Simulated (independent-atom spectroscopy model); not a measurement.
# TaInSe2: spectra and optical constants from atomic data

Aim: from the formula and density of TaInSe2, work out its thin-foil X-ray spectrum, its attenuation of X-rays, its X-ray refractive index and its fluorescence spectrum.

Program: independent-atom spectroscopy model, version 2. Model: independent atoms, textbook formulas over atomic cross sections; no chemical shifts or fine structure; level and line energies, yields and scattering factors come from tables. All values are calculated, but those marked as tabulated.

**1. Composition and density**

```
formula          : TaInSe2
density          : 7.86 g/cm³ (from a DFT-relaxed cell)
molar mass       : 453.71 g/mol
atoms per volume : 41.7 per nm³
```

```csv
element,atoms (%),mass (%)
Ta,25.0,39.9
In,25.0,25.3
Se,50.0,34.8
```

**2. EDX spectrum in the electron microscope**

Model: thin-foil X-ray emission: photons = atoms x relativistic binary-encounter-Bethe cross section (averaged denominator) with Coster-Kronig feeding x tabulated yield and branching; no absorption or detector response; main K, L (from Ca) and M (from Gd) lines over 0.5 percent, close pairs merged.

Settings:

```json
{
  "elements": ["Ta", "In", "Se"],
  "counts": [1, 1, 2],
  "density": 7.86,
  "beam_energy": 200.0,
  "range_end": 20
}
```

Units: density in g/cm³, beam_energy in keV, range_end in keV.

Result record (digits trimmed):

```text
status: converged
line_element: ["Se", "Se", "Se", "Se", "Se", "Ta", "Ta", "In", "In", "In", "In", "In", "In", "In", "In", "Ta", "Ta", "Ta", "Ta", "Ta", "Ta", "Ta", "Ta", "Ta", "Se", "Ta", "Se", "Se"]
line_name: ["Ll", "Ln", "La1+2", "Lb1", "Lb3+4", "Ma1+2", "Mb", "Ll", "Ln", "La1+2", "Lb1", "Lb3+4", "Lb2+15", "Lg1", "Lg2+3", "Ll", "La1+2", "Ln", "Lb4", "Lb6", "Lb1", "Lb3", "Lb2+15", "Lg1", "Ka1+2", "Lg2+3", "Kb1+3", "Kb2"]
line_energy [keV]: [1.2043, 1.2447, 1.3791, 1.4195, 1.4898, 1.7094, 1.7657, 2.9045, 3.1124, 3.2862, 3.4872, 3.5588, 3.7139, 3.9218, 4.1601, 7.1731, 8.1401, 8.4281, 9.2128, 9.3156, 9.3429, 9.4875, 9.6506, 10.895, 11.208, 11.251, 12.494, 12.652]
line_intensity [% of strongest]: [4.4598, 1.6944, 100.0, 42.775, 5.874, 86.41, 27.064, 1.8802, 0.5725, 50.297, 19.704, 5.105, 5.53, 2.2105, 0.9783, 2.1974, 47.627, 0.53806, 3.7655, 0.52321, 20.043, 4.7894, 8.3483, 3.6868, 75.646, 2.1537, 11.347, 0.62295]
```

Spectrum (EDX); heights are relative areas.

```
    Se Lℓ 1.204      4.46 #
    Se Lη 1.245      1.69 #
 Se Lα1+2 1.379       100 ################################
   Se Lβ1 1.419      42.8 ##############
 Se Lβ3+4 1.490      5.87 ##
 Ta Mα1+2 1.709      86.4 ############################
    Ta Mβ 1.766      27.1 #########
    In Lℓ 2.905      1.88 #
    In Lη 3.112     0.573 
 In Lα1+2 3.286      50.3 ################
   In Lβ1 3.487      19.7 ######
 In Lβ3+4 3.559      5.10 ##
In Lβ2+15 3.714      5.53 ##
   In Lγ1 3.922      2.21 #
 In Lγ2+3 4.160     0.978 
    Ta Lℓ 7.173      2.20 #
 Ta Lα1+2 8.140      47.6 ###############
    Ta Lη 8.428     0.538 
   Ta Lβ4 9.213      3.77 #
   Ta Lβ6 9.316     0.523 
   Ta Lβ1 9.343      20.0 ######
   Ta Lβ3 9.488      4.79 ##
Ta Lβ2+15 9.651      8.35 ###
   Ta Lγ1 10.89      3.69 #
 Se Kα1+2 11.21      75.6 ########################
 Ta Lγ2+3 11.25      2.15 #
 Se Kβ1+3 12.49      11.3 ####
   Se Kβ2 12.65     0.623
```
(% of the strongest)

**3. How far X-rays get**

Model: mass attenuation by the mixture rule over the Elam, Ravel and Sieber tables (photoabsorption, coherent and incoherent scattering); narrow-beam half-value layer.

Settings:

```json
{
  "elements": ["Ta", "In", "Se"],
  "counts": [1, 1, 2],
  "density": 7.86,
  "photon_energy": [4.36, 4.91, 5, 17.48, 59.54, 100, 140.5, 150, 235.0, 661.7]
}
```

Units: density in g/cm³, photon_energy in keV.

Result record (digits trimmed):

```text
status: converged
mass_attenuation [cm^2/g]: [731.39, 543.36, 519.24, 67.359, 3.9133, 2.3409, 0.99931, 0.85333, 0.31925, 0.081966]
half_value_layer [mm]: [0.0012057, 0.001623, 0.0016984, 0.013092, 0.22535, 0.37673, 0.88247, 1.0334, 2.7623, 10.759]
photo_share [%]: [99.219, 99.016, 98.982, 97.496, 90.17, 90.4, 83.196, 81.288, 63.112, 17.756]
coherent_share [%]: [0.77708, 0.97762, 1.0119, 2.3838, 6.9721, 4.8809, 6.2594, 6.515, 7.658, 4.1212]
incoherent_share [%]: [0.0041335, 0.0061937, 0.006586, 0.12018, 2.8576, 4.7195, 10.544, 12.197, 29.23, 78.123]
```

Linear coefficient and transmission through 1 mm:

```csv
energy (keV),μ/ρ (cm²/g),μ (1/cm),half-value layer (mm),through 1 mm
4.360,731,5750,0.00121,< 1e-13
4.910,543,4270,0.00162,< 1e-13
5.000,519,4080,0.00170,< 1e-13
17.48,67.4,529,0.0131,< 1e-13
59.54,3.91,30.8,0.225,0.046
100.0,2.34,18.4,0.377,0.16
140.5,0.999,7.85,0.882,0.46
150.0,0.853,6.71,1.03,0.51
235.0,0.319,2.51,2.76,0.78
661.7,0.0820,0.644,10.8,0.94
```

**4. Optical constants in the X-ray range**

Model: refractive index n = 1 - delta + i beta from Henke atomic scattering factors, independent atoms (rough under about 100 eV); 1/e length of the intensity, critical angle sqrt(2 delta) where beta is under 0.3 delta.

Settings:

```json
{
  "elements": ["Ta", "In", "Se"],
  "counts": [1, 1, 2],
  "density": 7.86,
  "photon_energy": [91.84, 988.0, 1550.0, 2290.0, 2984.3, 4510.8, 5414.7, 6403.8, 22162.9]
}
```

Units: density in g/cm³, photon_energy in eV.

Result record (digits trimmed):

```text
status: converged
delta: [0.030499, 0.00098829, 0.00038316, 0.00022451, 0.00014149, 6.4189e-05, 4.5286e-05, 3.2413e-05, 2.7683e-06]
beta: [0.034534, 0.00034736, 0.00015586, 8.1099e-05, 3.398e-05, 1.1467e-05, 5.9775e-06, 3.2635e-06, 1.2201e-07]
attenuation_length [um]: [0.031108, 0.28749, 0.4084, 0.53126, 0.97296, 1.9074, 3.0483, 4.721, 36.488]
critical_angle [deg]: ["-", "-", "-", "-", 0.96382, 0.64919, 0.54528, 0.46132, 0.13482]
electron_density [1/A^3]: 1.9823
```

The same by photon energy:

```csv
energy (eV),λ (nm),δ,β,β/δ,1/e length (μm)
91.840,13.50,0.0305,0.0345,1.1,0.0311
988.00,1.255,9.88e-04,3.47e-04,0.35,0.287
1550.0,0.7999,3.83e-04,1.56e-04,0.41,0.408
2290.0,0.5414,2.25e-04,8.11e-05,0.36,0.531
2984.3,0.4155,1.41e-04,3.40e-05,0.24,0.973
4510.8,0.2749,6.42e-05,1.15e-05,0.18,1.91
5414.7,0.2290,4.53e-05,5.98e-06,0.13,3.05
6403.8,0.1936,3.24e-05,3.26e-06,0.10,4.72
22163,0.05594,2.77e-06,1.22e-07,0.044,36.5
```

**5. Fluorescence lines**

Model: primary fluorescence of a thick sample under monochromatic X-rays (Sherman equation, cascade cross sections of xraylib); no secondary enhancement or detector response; lines over 1 keV and 0.3 percent, close pairs merged; depth is the 1/e depth of the way in and out.

Settings:

```json
{
  "elements": ["Ta", "In", "Se"],
  "counts": [1, 1, 2],
  "density": 7.86,
  "photon_energy": 8.048,
  "incidence_angle": 60,
  "take_off_angle": 40
}
```

Units: density in g/cm³, photon_energy in keV, incidence_angle in degrees, take_off_angle in degrees.

Result record (digits trimmed):

```text
status: converged
line_element: ["Se", "Se", "Se", "Ta", "Ta", "In", "In", "In", "In", "In", "In", "In", "In", "In"]
line_name: ["La1+2", "Lb1", "Lb3+4", "Ma1+2", "Mb", "Ll", "Ln", "La1+2", "Lb1", "Lb3+4", "Lb6", "Lb2+15", "Lg1", "Lg2+3"]
line_energy [keV]: [1.3791, 1.4195, 1.4898, 1.7094, 1.7657, 2.9045, 3.1124, 3.2862, 3.4872, 3.5588, 3.6082, 3.7139, 3.9218, 4.1601]
line_intensity [% of strongest]: [7.5512, 3.79, 0.61819, 14.473, 4.4758, 2.8338, 1.1633, 100.0, 51.596, 15.308, 0.91016, 14.379, 6.1468, 3.0954]
line_depth [um]: [0.37457, 0.3976, 0.23752, 0.29809, 0.2771, 0.55132, 0.64365, 0.72727, 0.82943, 0.86718, 0.89358, 0.95114, 0.88081, 0.91505]
```

Spectrum (XRF), without widths or background.

```
 Se Lα1+2 1.379      7.55 ##
   Se Lβ1 1.419      3.79 #
 Se Lβ3+4 1.490     0.618 
 Ta Mα1+2 1.709      14.5 #####
    Ta Mβ 1.766      4.48 #
    In Lℓ 2.905      2.83 #
    In Lη 3.112      1.16 
 In Lα1+2 3.286       100 ################################
   In Lβ1 3.487      51.6 #################
 In Lβ3+4 3.559      15.3 #####
   In Lβ6 3.608     0.910 
In Lβ2+15 3.714      14.4 #####
   In Lγ1 3.922      6.15 ##
 In Lγ2+3 4.160      3.10 #
```
(% of the strongest)

**6. Summary of results**

```
                               quantity                value
               strongest thin-foil line  Se Lα1+2, 1.379 keV
half-value layer at 4.360 and 661.7 keV  0.00121 and 10.8 mm
                       δ, β at 22163 eV   2.77e-06, 1.22e-07
                 1/e length at 22163 eV              36.5 μm
                   critical angle there               0.135°
            strongest fluorescence line  In Lα1+2, 3.286 keV
                     depth of that line             0.727 μm
```

**Reading.** The strongest feature of the thin-foil spectrum is Se Lα1+2 at 1.379 keV. With 50 % of the atoms, Se carries 45 % of the listed signal. Ta Mα1+2 follows closely at 86 %. Se Kα1+2 and Ta Lγ2+3 lie only 43 eV apart and may overlap. Compton scattering overtakes photoabsorption between 235.0 and 661.7 keV. From 91.84 to 22163 eV the 1/e length grows by a factor of 1200. The strongest feature of the fluorescence is In Lα1+2 at 3.286 keV. With 25 % of the atoms, In carries 86 % of the listed signal. Independent atoms give no chemical shifts, near-edge structure or detector effects.
